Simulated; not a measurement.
# Mo2N: convergence and cost

This session on Mo2N sets out to make a cell with atoms moved and axes strained at random, then see how the plane-wave cutoff on the displaced cell moves the results.

Program: an electronic-structure code. Level of theory: DFT PBEsol, scalar-relativistic, plane waves, PAW. These are calculated values, not measurements.

2 further runs of the same task are left out: 1 that didn't finish, 1 set aside as unsound or not needed.

## (1) The starting structure

The structure is trigonal, space group R-3m (No. 166). Conventional cell: a = 2.882 Å, b = 2.882 Å, c = 15.006 Å, α = 90.00°, β = 90.00°, γ = 120.00°. Mo (site symmetry 3m) is surrounded by 3 N at 2.15 Å. N (site symmetry -3m) is surrounded by 6 Mo at 2.15 Å.

As a file:

```xyz
3
Lattice="1.4408 0.8318 5.0021 -1.4408 0.8318 5.0021 0.0000 -1.6637 5.0021" Properties=species:S:1:pos:R:3 pbc="T T T"
Mo    0.0000    0.0000    3.6449
Mo    0.0000    0.0000   11.3614
N     0.0000    0.0000    0.0000
```

Source of the structure: the Materials Project (structure only). It is taken as it stands there.

## (2) The base input

Contents of input.yaml:

```yaml
crystal:
  lattice:
    - [1.4407811828, 0.8318354038, 5.0020960731]
    - [-1.4407811828, 0.8318354038, 5.0020960731]
    - [0.0, -1.6636708075, 5.0020960731]
  atoms:
    - { symbol: Mo, position: [0.24289148, 0.24289148, 0.24289148] }
    - { symbol: Mo, position: [0.75710852, 0.75710852, 0.75710852] }
    - { symbol: "N", position: [0.0, 0.0, 0.0] }
basis:
  ecutwfc: 420
kpoints:
  mp_grid: { grid: [18, 18, 18] }
hamiltonian:
  xc: pbesol
scf:
  occupations: { method: gaussian, width: 0.1 }
output:
  forces: true
  stress: true
  eigenvalues: true
  populations: true
```

Its results, from an earlier run: -3391.5031 eV/atom at zero smearing, pressure -6.99 GPa, largest force 0.280 eV/Å, no gap on the mesh, in 6 SCF cycles and 25 s.

## (3) A displaced cell, for forces

Contents of input.yaml:

```yaml
crystal:
  lattice:
    - [1.3646302986, 0.7998158653, 4.9802446412]
    - [-1.4901474663, 0.8394878419, 5.0098006946]
    - [-0.0284016443, -1.7129352303, 5.0072673963]
  atoms:
    - { symbol: Mo, position: [0.2139460543, 0.2660286639, 0.253823713] }
    - { symbol: Mo, position: [0.7550534398, 0.7526915201, 0.7637916726] }
    - { symbol: "N", position: [-0.00125769, 0.0014925611, -0.0127140482] }
basis:
  ecutwfc: 420
kpoints:
  mp_grid: { grid: [12, 12, 12] }
hamiltonian:
  xc: pbesol
scf:
  occupations: { method: gaussian, width: 0.1 }
output:
  forces: true
  stress: true
  eigenvalues: true
```

Launch:

```
> dft run input.yaml --threads 1 --pin off --max-ram 2560MiB --backend cpu --events-out ev --progress --plain --runs-dir out
```

The program printed, cut to the lines that bear on the results:

```text
Warning: RAYON_NUM_THREADS=1 ignored (pool sized by the plan → 1); use --threads N
[...]
Pseudopotentials: kind: paw
Pseudopotential: Mo, paw, valence charge 14, recommended cutoff 420 eV (normal), Mo.paw
Pseudopotential: N, paw, valence charge 5, recommended cutoff 420 eV (normal), N.paw
Functional definition: PBEsol
[...]
Crystal: 3 atoms, lattice volume = 36.132 Å³
Basis set: ecut = 420 eV, 687 PW (Γ), FFT grids on a1−a2, a1−a3, a1, exchange–correlation on 40×40×72 points (8 copies of the dense FFT grid, shifted against one another)
Bands: 21, of which v1, the nominal top of the filled ones, is band 17 counted from 1 (16 counted from 0)
Symmetry: 1 space group operations
Space group: P1 (ITA 1), of the structure as read, at distance tolerance 3.3e-5 Å
k-points: 868 of 1728 (time reversal used)
[...]
SCF iter   1: F=—  HF=-10174.478799 eV  |F-HF|=—  |Δ(HF+E_count)|=         —  Δρ=2.23e-2  dr2=2.03e-1  ethr=1.77e-3  ⟨swp⟩=5.1  Hψ=81587  notcnv=0
[...]
SCF iter   6: F=-10174.441050 eV  HF=-10174.441050 eV  |F-HF|=3.43e-8  |Δ(HF+E_count)|=   3.24e-7  Δρ=1.26e-5  dr2=7.03e-8  ethr=3.03e-10  ⟨swp⟩=4.3  Hψ=78920  notcnv=0
[...]
SCF converged after 6 iterations
Free energy (F): -10174.441050 eV
[...]
E sigma→0 (E₀):  -10174.436856 eV
Entropy (-TS):   -0.008389 eV (-2.796 meV/atom)
Fermi energy:    20.554693 eV
[...]
--- Forces (eV/Å), atoms counted from 1 ---
  atom   1  Mo     0.06479039    -0.03289787    -0.81012781
  atom   2  Mo     0.06442275     0.17670295    -0.42482752
  atom   3  N     -0.12923012    -0.14382093     1.23493290
[...]
--- Stress (GPa, compression-positive) ---
       -3.685282       1.495568       1.067240
        1.495568      -8.015271       0.678797
        1.067240       0.678796      -8.852953
  P = ⅓ Tr σ = -6.8512 GPa (-68.512 kbar)
--- Band table (eV; the first three rows and the last of 868) ---
  k-point 0: bands = ["-40.8731", "-40.7347", "-15.4799", "-14.5650", "-14.5374", "-14.4717", "-14.4415", "-14.3933", "3.7245", "12.7193", "15.1158", "15.4686", "16.4864", "18.6268", "18.8159", "19.3053", "20.2538", "20.5623", "21.2291", "21.4071", "21.7941"]
[...]
```

It took 45 s on 1 thread of Intel Xeon Platinum 8488C (Sapphire Rapids), shared host; peak memory 0.87 GiB.

The change: all atoms moved at random (spread 0.04 Å), cell strained at random (1 %), on a 12×12×12 mesh.

This run gives -3391.4790 eV/atom at zero smearing, pressure -6.85 GPa, largest force 1.250 eV/Å and no gap on the mesh.

## (4) Plane-wave cutoff on the displaced cell: 200 eV

input.yaml, as its differences from that of step 3:

```diff
@@ -10,3 +10,3 @@
 basis:
-  ecutwfc: 420
+  ecutwfc: 200
 kpoints:
```

Launch:

```
> dft run input.yaml --threads 1 --pin off --max-ram 2560MiB --backend cpu --events-out ev --progress --plain --runs-dir out
```

The program printed, cut to the lines that bear on the results:

```text
Warning: basis.ecutwfc = 200 eV is below the records' recommended 420 eV, and the density's cutoff is lower with it unless basis.ecutrho_ratio is high enough to keep the records' density cutoff: compare with a run at a higher cutoff
Warning: RAYON_NUM_THREADS=1 ignored (pool sized by the plan → 1); use --threads N
[...]
[... 4 set-up lines as earlier in the session ...]
[...]
Crystal: 3 atoms, lattice volume = 36.132 Å³
Basis set: ecut = 200 eV, 233 PW (Γ), FFT grids on a1−a2, a1−a3, a1, exchange–correlation on 30×30×50 points (8 copies of the dense FFT grid, shifted against one another)
Bands: 21, of which v1, the nominal top of the filled ones, is band 17 counted from 1 (16 counted from 0)
[... 2 set-up lines as earlier in the session ...]
k-points: 868 of 1728 (time reversal used)
[...]
SCF iter   1: F=—  HF=-10165.032792 eV  |F-HF|=—  |Δ(HF+E_count)|=         —  Δρ=9.25e-2  dr2=1.80e0  ethr=1.77e-3  ⟨swp⟩=4.7  Hψ=69828  notcnv=0
[...]
SCF iter   7: F=-10164.356612 eV  HF=-10164.356612 eV  |F-HF|=1.10e-8  |Δ(HF+E_count)|=   1.57e-7  Δρ=5.06e-6  dr2=1.57e-8  ethr=3.03e-10  ⟨swp⟩=5.4  Hψ=61256  notcnv=0
[...]
SCF converged after 7 iterations
Free energy (F): -10164.356612 eV
[...]
E sigma→0 (E₀):  -10164.352883 eV
Entropy (-TS):   -0.007459 eV (-2.486 meV/atom)
Fermi energy:    20.746154 eV
[...]
--- Forces (eV/Å), atoms counted from 1 ---
  atom   1  Mo     0.09459837    -0.03050421     0.04374832
  atom   2  Mo     0.09120063     0.15361972    -1.70931268
  atom   3  N     -0.18580932    -0.12312462     1.66556206
[...]
--- Stress (GPa, compression-positive) ---
        3.147289       2.050465       1.051082
        2.050465      -2.420190       0.811574
        1.051082       0.811574      -5.893755
  P = ⅓ Tr σ = -1.7222 GPa (-17.222 kbar)
--- Band table (eV; the first three rows and the last of 868) ---
[... band rows left out ...]
[...]
```

Run time: 20 s. Hardware: 1 thread of Intel Xeon Platinum 8488C (Sapphire Rapids), shared host; peak memory 0.57 GiB.

Read-out: -3388.1176 eV/atom at zero smearing, pressure -1.72 GPa, largest force 1.719 eV/Å and no gap on the mesh. The log warns that the cutoff lies under the recommended one.

## (5) Plane-wave cutoff on the displaced cell set to 250 eV

input.yaml, as its differences from that of step 4:

```diff
@@ -10,3 +10,3 @@
 basis:
-  ecutwfc: 200
+  ecutwfc: 250
 kpoints:
```

Launch:

```
> dft run input.yaml --threads 1 --pin off --max-ram 2560MiB --backend cpu --events-out ev --progress --plain --runs-dir out
```

The program printed, cut to the lines that bear on the results:

```text
Warning: basis.ecutwfc = 250 eV is below the records' recommended 420 eV, and the density's cutoff is lower with it unless basis.ecutrho_ratio is high enough to keep the records' density cutoff: compare with a run at a higher cutoff
Warning: RAYON_NUM_THREADS=1 ignored (pool sized by the plan → 1); use --threads N
[...]
[... 4 set-up lines as earlier in the session ...]
[...]
Crystal: 3 atoms, lattice volume = 36.132 Å³
Basis set: ecut = 250 eV, 331 PW (Γ), FFT grids on a1−a2, a1−a3, a1, exchange–correlation on 30×30×54 points (8 copies of the dense FFT grid, shifted against one another)
Bands: 21, of which v1, the nominal top of the filled ones, is band 17 counted from 1 (16 counted from 0)
[... 2 set-up lines as earlier in the session ...]
k-points: 868 of 1728 (time reversal used)
[...]
SCF iter   1: F=—  HF=-10172.496065 eV  |F-HF|=—  |Δ(HF+E_count)|=         —  Δρ=4.36e-2  dr2=5.23e-1  ethr=1.77e-3  ⟨swp⟩=5.0  Hψ=73789  notcnv=0
[...]
SCF iter   7: F=-10172.368146 eV  HF=-10172.368146 eV  |F-HF|=6.12e-9  |Δ(HF+E_count)|=   4.26e-8  Δρ=4.82e-6  dr2=1.12e-8  ethr=3.03e-10  ⟨swp⟩=5.1  Hψ=59388  notcnv=0
[...]
SCF converged after 7 iterations
Free energy (F): -10172.368146 eV
[...]
E sigma→0 (E₀):  -10172.363990 eV
Entropy (-TS):   -0.008313 eV (-2.771 meV/atom)
Fermi energy:    20.566441 eV
[...]
--- Forces (eV/Å), atoms counted from 1 ---
  atom   1  Mo     0.08479664    -0.03589433    -0.45855411
  atom   2  Mo    -0.00695828     0.11158112    -0.60801077
  atom   3  N     -0.07784748    -0.07569590     1.06654826
[...]
--- Stress (GPa, compression-positive) ---
       -6.481484       1.602527       1.054593
        1.602527     -10.972304       0.247387
        1.054593       0.247387     -12.432665
  P = ⅓ Tr σ = -9.9622 GPa (-99.622 kbar)
--- Band table (eV; the first three rows and the last of 868) ---
[... band rows left out ...]
[...]
```

Wall time 25 s (1 thread of Intel Xeon Platinum 8488C (Sapphire Rapids), shared host); peak memory 0.64 GiB.

Read-out: -3390.7880 eV/atom at zero smearing, pressure -9.96 GPa, largest force 1.072 eV/Å and no gap on the mesh. The log warns that the cutoff lies under the recommended one.

## (6) Plane-wave cutoff on the displaced cell: 300 eV

input.yaml, as its differences from that of step 5:

```diff
@@ -10,3 +10,3 @@
 basis:
-  ecutwfc: 250
+  ecutwfc: 300
 kpoints:
```

Launch:

```
> dft run input.yaml --threads 1 --pin off --max-ram 2560MiB --backend cpu --events-out ev --progress --plain --runs-dir out
```

The program printed, cut to the lines that bear on the results:

```text
Warning: basis.ecutwfc = 300 eV is below the records' recommended 420 eV, and the density's cutoff is lower with it unless basis.ecutrho_ratio is high enough to keep the records' density cutoff: compare with a run at a higher cutoff
Warning: RAYON_NUM_THREADS=1 ignored (pool sized by the plan → 1); use --threads N
[...]
[... 4 set-up lines as earlier in the session ...]
[...]
Crystal: 3 atoms, lattice volume = 36.132 Å³
Basis set: ecut = 300 eV, 423 PW (Γ), FFT grids on a1−a2, a1−a3, a1, exchange–correlation on 36×36×60 points (8 copies of the dense FFT grid, shifted against one another)
Bands: 21, of which v1, the nominal top of the filled ones, is band 17 counted from 1 (16 counted from 0)
[... 2 set-up lines as earlier in the session ...]
k-points: 868 of 1728 (time reversal used)
[...]
SCF iter   1: F=—  HF=-10174.088926 eV  |F-HF|=—  |Δ(HF+E_count)|=         —  Δρ=2.77e-2  dr2=2.81e-1  ethr=1.77e-3  ⟨swp⟩=5.1  Hψ=78145  notcnv=0
[...]
SCF iter   6: F=-10174.032753 eV  HF=-10174.032753 eV  |F-HF|=3.77e-8  |Δ(HF+E_count)|=   5.51e-7  Δρ=1.38e-5  dr2=8.12e-8  ethr=3.03e-10  ⟨swp⟩=4.0  Hψ=75710  notcnv=0
[...]
SCF converged after 6 iterations
Free energy (F): -10174.032753 eV
[...]
E sigma→0 (E₀):  -10174.028556 eV
Entropy (-TS):   -0.008393 eV (-2.798 meV/atom)
Fermi energy:    20.560306 eV
[...]
--- Forces (eV/Å), atoms counted from 1 ---
  atom   1  Mo     0.05862142    -0.03481818    -0.84326444
  atom   2  Mo     0.06103395     0.17020877    -0.34580755
  atom   3  N     -0.11967630    -0.13540958     1.18902638
[...]
--- Stress (GPa, compression-positive) ---
       -3.766244       1.469933       1.068829
        1.469933      -8.018790       0.657895
        1.068829       0.657895      -8.728612
  P = ⅓ Tr σ = -6.8379 GPa (-68.379 kbar)
--- Band table (eV; the first three rows and the last of 868) ---
[... band rows left out ...]
[...]
```

Run time: 26 s. Hardware: 1 thread of Intel Xeon Platinum 8488C (Sapphire Rapids), shared host; peak memory 0.7 GiB.

This run gives -3391.3429 eV/atom at zero smearing, pressure -6.84 GPa, largest force 1.203 eV/Å and no gap on the mesh. The log warns that the cutoff lies under the recommended one.

## (7) Plane-wave cutoff on the displaced cell set to 350 eV

input.yaml, as its differences from that of step 6:

```diff
@@ -10,3 +10,3 @@
 basis:
-  ecutwfc: 300
+  ecutwfc: 350
 kpoints:
```

Launch:

```
> dft run input.yaml --threads 1 --pin off --max-ram 2560MiB --backend cpu --events-out ev --progress --plain --runs-dir out
```

The program printed, cut to the lines that bear on the results:

```text
Warning: basis.ecutwfc = 350 eV is below the records' recommended 420 eV, and the density's cutoff is lower with it unless basis.ecutrho_ratio is high enough to keep the records' density cutoff: compare with a run at a higher cutoff
Warning: RAYON_NUM_THREADS=1 ignored (pool sized by the plan → 1); use --threads N
[...]
[... 4 set-up lines as earlier in the session ...]
[...]
Crystal: 3 atoms, lattice volume = 36.132 Å³
Basis set: ecut = 350 eV, 541 PW (Γ), FFT grids on a1−a2, a1−a3, a1, exchange–correlation on 36×36×64 points (8 copies of the dense FFT grid, shifted against one another)
Bands: 21, of which v1, the nominal top of the filled ones, is band 17 counted from 1 (16 counted from 0)
[... 2 set-up lines as earlier in the session ...]
k-points: 868 of 1728 (time reversal used)
[...]
SCF iter   1: F=—  HF=-10174.417600 eV  |F-HF|=—  |Δ(HF+E_count)|=         —  Δρ=2.34e-2  dr2=2.19e-1  ethr=1.77e-3  ⟨swp⟩=5.1  Hψ=79722  notcnv=0
[...]
SCF iter   6: F=-10174.376279 eV  HF=-10174.376279 eV  |F-HF|=3.34e-8  |Δ(HF+E_count)|=   4.02e-7  Δρ=1.27e-5  dr2=7.02e-8  ethr=3.03e-10  ⟨swp⟩=4.1  Hψ=76517  notcnv=0
[...]
SCF converged after 6 iterations
Free energy (F): -10174.376279 eV
[...]
E sigma→0 (E₀):  -10174.372087 eV
Entropy (-TS):   -0.008383 eV (-2.794 meV/atom)
Fermi energy:    20.555350 eV
[...]
--- Forces (eV/Å), atoms counted from 1 ---
  atom   1  Mo     0.06361904    -0.03351650    -0.81906041
  atom   2  Mo     0.06524919     0.17810376    -0.41587813
  atom   3  N     -0.12888687    -0.14460403     1.23490674
[...]
--- Stress (GPa, compression-positive) ---
       -3.539578       1.500890       1.073655
        1.500890      -7.885192       0.691723
        1.073655       0.691722      -8.725762
  P = ⅓ Tr σ = -6.7168 GPa (-67.168 kbar)
--- Band table (eV; the first three rows and the last of 868) ---
[... band rows left out ...]
[...]
```

Wall time 35 s (1 thread of Intel Xeon Platinum 8488C (Sapphire Rapids), shared host); peak memory 0.78 GiB.

Result: -3391.4574 eV/atom at zero smearing, pressure -6.72 GPa, largest force 1.250 eV/Å and no gap on the mesh. The log warns that the cutoff lies under the recommended one.

## (8) Plane-wave cutoff on the displaced cell set to 600 eV

input.yaml, as its differences from that of step 7:

```diff
@@ -10,3 +10,3 @@
 basis:
-  ecutwfc: 350
+  ecutwfc: 600
 kpoints:
```

Launch:

```
> dft run input.yaml --threads 1 --pin off --max-ram 2560MiB --backend cpu --events-out ev --progress --plain --runs-dir out
```

The program printed, cut to the lines that bear on the results:

```text
Warning: RAYON_NUM_THREADS=1 ignored (pool sized by the plan → 1); use --threads N
[...]
[... 4 set-up lines as earlier in the session ...]
[...]
Crystal: 3 atoms, lattice volume = 36.132 Å³
Basis set: ecut = 600 eV, 1205 PW (Γ), FFT grids on a1−a2, a1−a3, a1, exchange–correlation on 48×48×90 points (8 copies of the dense FFT grid, shifted against one another)
Bands: 21, of which v1, the nominal top of the filled ones, is band 17 counted from 1 (16 counted from 0)
[... 2 set-up lines as earlier in the session ...]
k-points: 868 of 1728 (time reversal used)
[...]
SCF iter   1: F=—  HF=-10174.484672 eV  |F-HF|=—  |Δ(HF+E_count)|=         —  Δρ=2.22e-2  dr2=2.01e-1  ethr=1.77e-3  ⟨swp⟩=5.2  Hψ=82829  notcnv=0
[...]
SCF iter   6: F=-10174.447295 eV  HF=-10174.447295 eV  |F-HF|=3.41e-8  |Δ(HF+E_count)|=   3.06e-7  Δρ=1.26e-5  dr2=7.00e-8  ethr=3.03e-10  ⟨swp⟩=7.2  Hψ=84606  notcnv=0
[...]
SCF converged after 6 iterations
Free energy (F): -10174.447295 eV
[...]
E sigma→0 (E₀):  -10174.443100 eV
Entropy (-TS):   -0.008389 eV (-2.796 meV/atom)
Fermi energy:    20.554676 eV
[...]
--- Forces (eV/Å), atoms counted from 1 ---
  atom   1  Mo     0.06480490    -0.03288945    -0.81003636
  atom   2  Mo     0.06450384     0.17673552    -0.42511635
  atom   3  N     -0.12932538    -0.14386123     1.23513097
[...]
--- Stress (GPa, compression-positive) ---
       -3.689235       1.495661       1.067506
        1.495661      -8.019084       0.679016
        1.067506       0.679015      -8.860870
  P = ⅓ Tr σ = -6.8564 GPa (-68.564 kbar)
--- Band table (eV; the first three rows and the last of 868) ---
[... band rows left out ...]
[...]
```

Run time: 55 s. Hardware: 1 thread of Intel Xeon Platinum 8488C (Sapphire Rapids), shared host; peak memory 1.2 GiB.

Result: -3391.4810 eV/atom at zero smearing, pressure -6.86 GPa, largest force 1.250 eV/Å and no gap on the mesh.

## (9) What the plane-wave cutoff on the displaced cell changes

Energies are per atom, extrapolated to zero smearing, and count from the run at 600 eV. Pressure is positive in compression and holds a correction for the finite cutoff (Pulay stress).

```
cutoff (eV)  ΔE (meV/atom)  pressure (GPa)  largest change of a force component (eV/Å)  plane waves at Γ  SCF cycles  CPU time
        200           3363           -1.72                                       1.284               233           7      19 s
        250            693           -9.96                                       0.351               331           7      24 s
        300            138           -6.84                                       0.079               423           6      26 s
        350           23.7           -6.72                                       0.009               541           6      35 s
        420           2.08           -6.85                                       0.000               687           6      45 s
        600           0.00           -6.86                                       0.000              1205           6      54 s
```

Times: CPU seconds on a shared machine, a rough guide.

## (10) Results

| quantity | value |
| --- | --- |
| displaced cell | pressure -6.9 GPa, no gap on the mesh |
| plane-wave cutoff on the displaced cell: within 10 and 1 meV/atom of 600 eV from | 420 eV; none of the others |

In words: The last step in the plane-wave cutoff on the displaced cell still changes the energy by 2.08 meV/atom: the series is not settled to 1 meV/atom. Total energies converge more slowly with the cutoff than differences between like structures do. The pressure is off by up to 5.1 GPa. Forces stay within 0.01 eV/Å of the reference from 350 eV on. The settings are coarse, so take the values as rough. Spin polarisation is off in the runs that give these values; a magnetic solution could lie lower.
